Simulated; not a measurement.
Crystal: GaAs.

```
As Ga
1.0
     3.99359    0.00000    0.00000
    -1.99680    3.45855    0.00000
     0.00000    0.00000    6.58611
As Ga
2 2
Direct
  0.66667 0.33333 0.87402
  0.33333 0.66667 0.37402
  0.66667 0.33333 0.49998
  0.33333 0.66667 0.99998
```

Measurements of this composition are mostly on another form, of space group No. 216.

Base run:

- Program: an electronic-structure code
- Functional: PBEsol
- Potentials or basis: all-electron LAPW, scalar-relativistic
- Cutoff: 291 eV (chosen from the basis error)
- Basis error allowed: 0.002 eV/atom
- k mesh: 6 × 6 × 3
- Occupations: fermi-dirac, width 0.05 eV
- Spin: no spin polarisation

Its results: band gap on the k mesh 0.40 eV, direct; pressure -0.3 GPa; largest force 0.010 eV/Å.

Task: The run is repeated on the same cell with these changes: potentials or basis from all-electron LAPW, scalar-relativistic to all-electron LAPW, relativistic spinors; spin from no spin polarisation to spin-orbit coupling, no magnetisation. What comes out?

Result: Band gap on the k mesh 0.29 eV, direct; pressure -0.3 GPa; largest force 0.010 eV/Å.

Spin-orbit coupling splits the band edges, which narrows the gap.

Wall times with 4 atoms in the input: PBEsol band structure, 13 s; PBEsol band structure with spin-orbit coupling, 69 s. They ran on 2 threads of Intel Xeon 6975P-C (Granite Rapids). This isn't a like-for-like benchmark. The hosts were shared, so the times are rough. The program was a development build.
